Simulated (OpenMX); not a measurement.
# Ru (P6_3/mmc) in OpenMX: a series of runs

Runs on Ru. Level: PBE. Tasks: band structure.

Program: OpenMX 3.8.5. These are calculated values, not measurements. Logs are shortened: lines on timing, memory, paths and dates and some standing lists are left out, and cuts for length are marked.

## (1) Starting point

It takes space group P6_3/mmc (No. 194, hexagonal). Conventional cell: a = 2.706 Å, b = 2.706 Å, c = 4.282 Å, α = 90.00°, β = 90.00°, γ = 120.00°. Ru (site symmetry -6m2) has 12 Ru at 2.65 to 2.71 Å as nearest neighbours.

## (2) Band structure, PBE

Contents of Ru.dat:

```
System.CurrrentDirectory             ./
System.Name                          Ru
DATA.PATH                            ./DFT_DATA13
level.of.stdout                      1
level.of.fileout                     0
Species.Number                       1
<Definition.of.Atomic.Species
  Ru  Ru7.0-s3p2d2f1         Ru_PBE13
Definition.of.Atomic.Species>

Atoms.Number                         2
Atoms.SpeciesAndCoordinates.Unit     FRAC
<Atoms.SpeciesAndCoordinates
    1  Ru    0.6666666667    0.3333333333    0.7500000000   7.000  7.000
    2  Ru    0.3333333333    0.6666666667    0.2500000000   7.000  7.000
Atoms.SpeciesAndCoordinates>

Atoms.UnitVectors.Unit               Ang
<Atoms.UnitVectors
     2.7058000000    0.0000000000    0.0000000000
    -1.3529000000    2.3432915376    0.0000000000
     0.0000000000    0.0000000000    4.2819000000
Atoms.UnitVectors>

scf.XcType                           GGA-PBE
scf.SpinPolarization                 off
scf.ElectronicTemperature            580.226
scf.energycutoff                     400.0
scf.maxIter                          100
scf.EigenvalueSolver                 band
scf.Kgrid                            11 11 7
scf.Mixing.Type                      rmm-diisk
scf.Init.Mixing.Weight               0.05
scf.Min.Mixing.Weight                0.001
scf.Max.Mixing.Weight                0.3
scf.Mixing.History                   25
scf.Mixing.StartPulay                8
scf.criterion                        1.0e-8
scf.stress.tensor                    on
MD.Type                              nomd
Band.dispersion                      on
Band.Nkpath                          9
<Band.kpath
   11   0.000000  0.000000  0.000000    0.500000  0.000000  0.000000  G M
    6   0.500000  0.000000  0.000000    0.333333  0.333333  0.000000  M K
   13   0.333333  0.333333  0.000000    0.000000  0.000000  0.000000  K G
    6   0.000000  0.000000  0.000000    0.000000  0.000000  0.500000  G A
   11   0.000000  0.000000  0.500000    0.500000  0.000000  0.500000  A L
    6   0.500000  0.000000  0.500000    0.333333  0.333333  0.500000  L H
   13   0.333333  0.333333  0.500000    0.000000  0.000000  0.500000  H A
    6   0.500000  0.000000  0.500000    0.500000  0.000000  0.000000  L M
    6   0.333333  0.333333  0.000000    0.333333  0.333333  0.500000  K H
Band.kpath>
```

Potentials or basis: OpenMX 2013 PBE set, Ru7.0-s3p2d2f1, grid cutoff 400 Ry.

The run is started by

```console
> openmx Ru.dat -nt 1 > Ru.std
```

Ru.out:

```text
Required cutoff energy (Ryd) for 3D-grids = 400.0000
      Used cutoff energy (Ryd) for 3D-grids = 394.6076, 394.6076, 376.8505
  Num. of grids of a-, b-, and c-axes = 28, 28, 50

  Num.Grid1.    28
  Num.Grid2.    28
  Num.Grid3.    50

  Cell_Volume =    183.212476192105 (Bohr^3)
  GridVol     =      0.004673787658 (Bohr^3)
  Cell vectors (bohr) of the grid cell (gtv)
    gtv_a =  0.182615020711,  0.000000000000,  0.000000000000
    gtv_b = -0.091307510355,  0.158149247051,  0.000000000000
    gtv_c =  0.000000000000,  0.000000000000,  0.161832354210
    |gtv_a| =  0.182615020711
    |gtv_b| =  0.182615020713
    |gtv_c| =  0.161832354210

***********************************************************

***********************************************************
                  SCF history at MD= 1
***********************************************************

   SCF=   1  NormRD=  1.000000000000  Uele= -25.198404234768
   SCF=   2  NormRD=  1.521574143549  Uele= -25.317162693830
   SCF=   3  NormRD=  1.486100561407  Uele= -25.345838531238
   SCF=   4  NormRD=  0.794091440124  Uele= -25.904343403274
   SCF=   5  NormRD=  0.437217796674  Uele= -26.193448879981
   SCF=   6  NormRD=  0.251829518564  Uele= -26.341700889081
   SCF=   7  NormRD=  0.154024036500  Uele= -26.416925952920
   SCF=   8  NormRD=  0.099878851652  Uele= -26.454989238841
   SCF=   9  NormRD=  0.013536725125  Uele= -26.492939922631
   SCF=  10  NormRD=  0.000501084237  Uele= -26.497871126021
   SCF=  11  NormRD=  0.000095113826  Uele= -26.497850518999
   SCF=  12  NormRD=  0.000001757383  Uele= -26.497836852258
   SCF=  13  NormRD=  0.000001529858  Uele= -26.497837494426
   SCF=  14  NormRD=  0.000002561398  Uele= -26.497837505145
   SCF=  15  NormRD=  0.000000159524  Uele= -26.497837534070
   SCF=  16  NormRD=  0.000000080010  Uele= -26.497837537056

***********************************************************
        Total energy (Hartree) at MD = 1
***********************************************************

  Uele.        -26.497837537056

  Ukin.         59.174891615767
  UH0.       -2761.215061240954
  UH1.           0.030445225877
  Una.         -56.848811204145
  Unl.          -4.470215970616
  Uxc0.        -11.840630493241
  Uxc1.        -11.840630493241
  Ucore.      2645.124783046578
  Uhub.          0.000000000000
  Ucs.           0.000000000000
  Uzs.           0.000000000000
  Uzo.           0.000000000000
  Uef.           0.000000000000
  UvdW           0.000000000000
  Utot.       -141.885229513974

  Note:

  Utot = Ukin+UH0+UH1+Una+Unl+Uxc0+Uxc1+Ucore+Uhub+Ucs+Uzs+Uzo+Uef+UvdW

  Uene:   band energy
  Ukin:   kinetic energy
  UH0:    electric part of screened Coulomb energy
  UH1:    difference electron-electron Coulomb energy
  Una:    neutral atom potential energy
  Unl:    non-local potential energy
  Uxc0:   exchange-correlation energy for alpha spin
  Uxc1:   exchange-correlation energy for beta spin
  Ucore:  core-core Coulomb energy
  Uhub:   LDA+U energy
  Ucs:    constraint energy for spin orientation
  Uzs:    Zeeman term for spin magnetic moment
  Uzo:    Zeeman term for orbital magnetic moment
  Uef:    electric energy by electric field
  UvdW:   semi-empirical vdW energy

  (see also PRB 72, 045121(2005) for the energy contributions)

  Chemical potential (Hartree)      -0.205825688601

***********************************************************
           Eigenvalues (Hartree) of SCF KS-eq.
***********************************************************

   Chemical Potential (Hatree) =  -0.20582568860144
   Number of States            =  28.00000000000000
   Eigenvalues
              Up-spin           Down-spin

   kloop=0
   k1=  -0.45454 k2=  -0.45455 k3=  -0.42857

    1   -1.80138082370487  -1.80138082370487
    2   -1.79954350537285  -1.79954350537285
    3   -1.77800629632718  -1.77800629632718
    4   -1.77533359750319  -1.77533359750319
    5   -1.77274026268111  -1.77274026268111
    6   -1.77041856675742  -1.77041856675742
[... 14 lines left out ...]
   21    0.39143515018278   0.39143515018278
   22    0.43761952802407   0.43761952802407
   [... 30 higher levels ...]

   kloop=1
   k1=  -0.45454 k2=  -0.45455 k3=  -0.28571

    1   -1.80119057999705  -1.80119057999705
    2   -1.79611740974546  -1.79611740974546
    3   -1.78094834685427  -1.78094834685427
    4   -1.77623399498833  -1.77623399498833
    5   -1.77328047796180  -1.77328047796180
    6   -1.76985020182282  -1.76985020182282
[... 14 lines left out ...]
   21    0.32493340662208   0.32493340662208
   22    0.42185675310465   0.42185675310465
   [... 30 higher levels ...]

   [... 421 further k-points ...]

   kloop=423
   k1=   0.00000 k2=  -0.00000 k3=   0.00000

    1   -1.80574769383812  -1.80574769383812
    2   -1.77047562721328  -1.77047562721328
    3   -1.77041955449266  -1.77041955449266
    4   -1.76325437524299  -1.76325437524299
    5   -1.76319847474770  -1.76319847474770
    6   -1.76182585107906  -1.76182585107906
[... 14 lines left out ...]
   21    0.51896025602213   0.51896025602213
   22    0.52348378161461   0.52348378161461
   [... 30 higher levels ...]

***********************************************************
                   Mulliken populations
***********************************************************

  Total spin moment (muB)   0.000000000

                    Up spin      Down spin     Sum           Diff
      1   Ru      7.000000000  7.000000000  14.000000000   0.000000000
      2   Ru      7.000000000  7.000000000  14.000000000   0.000000000

 Sum of MulP: up   =    14.00000 down          =    14.00000
              total=    28.00000 ideal(neutral)=    28.00000

  Decomposed Mulliken populations

    1   Ru          Up spin      Down spin     Sum           Diff
            multiple
  s           0    0.260245110  0.260245110   0.520490221   0.000000000
   sum over m      0.260245110  0.260245110   0.520490221   0.000000000
  s           1    0.001010362  0.001010362   0.002020724   0.000000000
   sum over m      0.001010362  0.001010362   0.002020724   0.000000000
  s           2    0.000333468  0.000333468   0.000666936   0.000000000
   sum over m      0.000333468  0.000333468   0.000666936   0.000000000
   sum over m+mul  0.261588940  0.261588940   0.523177881   0.000000000
  px          0    0.995027526  0.995027526   1.990055051   0.000000000
  py          0    0.995022052  0.995022052   1.990044105   0.000000000
  pz          0    0.995075916  0.995075916   1.990151831   0.000000000
   sum over m      2.985125494  2.985125494   5.970250987   0.000000000
  px          1    0.109831991  0.109831991   0.219663983   0.000000000
  py          1    0.109910066  0.109910066   0.219820131   0.000000000
  pz          1    0.110649620  0.110649620   0.221299240   0.000000000
   sum over m      0.330391677  0.330391677   0.660783354   0.000000000
   sum over m+mul  3.315517171  3.315517171   6.631034341   0.000000000
  d3z^2-r^2   0    0.674070350  0.674070350   1.348140699   0.000000000
  dx^2-y^2    0    0.683564683  0.683564683   1.367129367   0.000000000
  dxy         0    0.684139433  0.684139433   1.368278866   0.000000000
  dxz         0    0.682236202  0.682236202   1.364472404   0.000000000
  dyz         0    0.682216550  0.682216550   1.364433100   0.000000000
   sum over m      3.406227218  3.406227218   6.812454436   0.000000000
  d3z^2-r^2   1   -0.008532664 -0.008532664  -0.017065328   0.000000000
  dx^2-y^2    1   -0.008195083 -0.008195083  -0.016390166   0.000000000
  dxy         1   -0.008098086 -0.008098086  -0.016196173   0.000000000
  dxz         1   -0.005913397 -0.005913397  -0.011826794   0.000000000
  dyz         1   -0.005936039 -0.005936039  -0.011872079   0.000000000
   sum over m     -0.036675270 -0.036675270  -0.073350540   0.000000000
   sum over m+mul  3.369551948  3.369551948   6.739103897   0.000000000
  f5z^2-3r^2  0    0.010008498  0.010008498   0.020016996   0.000000000
  f5xz^2-xr^2 0    0.005995745  0.005995745   0.011991490   0.000000000
  f5yz^2-yr^2 0    0.005999555  0.005999555   0.011999110   0.000000000
  fzx^2-zy^2  0    0.008370527  0.008370527   0.016741055   0.000000000
  fxyz        0    0.008378632  0.008378632   0.016757263   0.000000000
  fx^3-3*xy^2 0    0.005340698  0.005340698   0.010681397   0.000000000
  f3yx^2-y^3  0    0.009248286  0.009248286   0.018496571   0.000000000
   sum over m      0.053341941  0.053341941   0.106683882   0.000000000
   sum over m+mul  0.053341941  0.053341941   0.106683882   0.000000000

    2   Ru          Up spin      Down spin     Sum           Diff
            multiple
  s           0    0.260245110  0.260245110   0.520490221   0.000000000
   sum over m      0.260245110  0.260245110   0.520490221   0.000000000
  s           1    0.001010362  0.001010362   0.002020724   0.000000000
   sum over m      0.001010362  0.001010362   0.002020724   0.000000000
  s           2    0.000333468  0.000333468   0.000666936   0.000000000
   sum over m      0.000333468  0.000333468   0.000666936   0.000000000
   sum over m+mul  0.261588940  0.261588940   0.523177881   0.000000000
  px          0    0.995027526  0.995027526   1.990055051   0.000000000
  py          0    0.995022052  0.995022052   1.990044105   0.000000000
  pz          0    0.995075916  0.995075916   1.990151831   0.000000000
   sum over m      2.985125494  2.985125494   5.970250987   0.000000000
  px          1    0.109831991  0.109831991   0.219663983   0.000000000
  py          1    0.109910066  0.109910066   0.219820131   0.000000000
  pz          1    0.110649620  0.110649620   0.221299240   0.000000000
   sum over m      0.330391677  0.330391677   0.660783354   0.000000000
   sum over m+mul  3.315517171  3.315517171   6.631034341   0.000000000
  d3z^2-r^2   0    0.674070350  0.674070350   1.348140699   0.000000000
  dx^2-y^2    0    0.683564683  0.683564683   1.367129367   0.000000000
  dxy         0    0.684139433  0.684139433   1.368278866   0.000000000
  dxz         0    0.682236202  0.682236202   1.364472404   0.000000000
  dyz         0    0.682216550  0.682216550   1.364433100   0.000000000
   sum over m      3.406227218  3.406227218   6.812454435   0.000000000
  d3z^2-r^2   1   -0.008532664 -0.008532664  -0.017065328   0.000000000
  dx^2-y^2    1   -0.008195083 -0.008195083  -0.016390166   0.000000000
  dxy         1   -0.008098086 -0.008098086  -0.016196173   0.000000000
  dxz         1   -0.005913397 -0.005913397  -0.011826794   0.000000000
  dyz         1   -0.005936039 -0.005936039  -0.011872079   0.000000000
   sum over m     -0.036675270 -0.036675270  -0.073350540   0.000000000
   sum over m+mul  3.369551948  3.369551948   6.739103896   0.000000000
  f5z^2-3r^2  0    0.010008498  0.010008498   0.020016996   0.000000000
  f5xz^2-xr^2 0    0.005995745  0.005995745   0.011991490   0.000000000
  f5yz^2-yr^2 0    0.005999555  0.005999555   0.011999110   0.000000000
  fzx^2-zy^2  0    0.008370527  0.008370527   0.016741055   0.000000000
  fxyz        0    0.008378632  0.008378632   0.016757263   0.000000000
  fx^3-3*xy^2 0    0.005340698  0.005340698   0.010681397   0.000000000
  f3yx^2-y^3  0    0.009248286  0.009248286   0.018496571   0.000000000
   sum over m      0.053341941  0.053341941   0.106683882   0.000000000
   sum over m+mul  0.053341941  0.053341941   0.106683882   0.000000000

***********************************************************
       xyz-coordinates (Ang) and forces (Hartree/Bohr)
***********************************************************

<coordinates.forces
  2
    1    Ru     1.35290   0.78110   3.21142   0.000037557654  0.000232048402  0.000000000938
    2    Ru    -0.00000   1.56219   1.07048  -0.000037557654 -0.000232048402 -0.000000000938
coordinates.forces>

***********************************************************
       Fractional coordinates of the final structure
***********************************************************

     1     Ru     0.66666666670000   0.33333333330000   0.75000000000000
     2     Ru     0.33333333330000   0.66666666670000   0.25000000000000
```

Run time: 4.1 min. Hardware: 1 thread of Arm Neoverse V1, shared host; peak memory 0.84 GiB.

Results:

* Free energy: -3860.9091 eV
* Pressure: 6.9 GPa
* Largest force: 0.012 eV/Å
* Band gap along the path: none (metal or under the smearing width)

Forces on the atoms (eV/Å):
```
Ru   0.002  0.012  0.000
Ru  -0.002 -0.012  0.000
```

Levels at the corners of the path, in eV from the Fermi level:
```csv
point,band 10,band 11,band 12,band 13,band 14,band 15,band 16,band 17,band 18,band 19
Γ,-2.49,-2.32,-1.81,-1.79,-1.30,-1.30,1.21,1.21,1.42,10.47
M,-2.94,-2.02,-1.70,-1.44,1.46,1.88,1.95,4.17,6.26,11.36
K,-3.68,-2.79,-2.79,-1.01,1.04,1.04,1.45,7.18,7.41,7.42
Γ,-2.49,-2.32,-1.81,-1.79,-1.30,-1.30,1.21,1.21,1.42,10.47
A,-2.68,-2.67,-2.67,-2.63,-2.63,0.60,0.60,0.61,0.61,16.20
L,-4.45,-0.99,-0.99,0.52,0.52,1.73,1.73,3.51,3.51,10.75
H,-4.04,-2.65,-2.65,-1.14,-1.14,1.28,1.28,8.62,8.62,11.02
A|L,-2.68,-2.67,-2.67,-2.63,-2.63,0.60,0.60,0.61,0.61,16.20
M|K,-2.94,-2.02,-1.70,-1.44,1.46,1.88,1.95,4.17,6.26,11.36
H,-4.04,-2.65,-2.65,-1.14,-1.14,1.28,1.28,8.62,8.62,11.02
```

Caveat: the basis of atomic orbitals isn't converged, which shifts pressures, moduli and gaps.

[end of part 1 of 2]
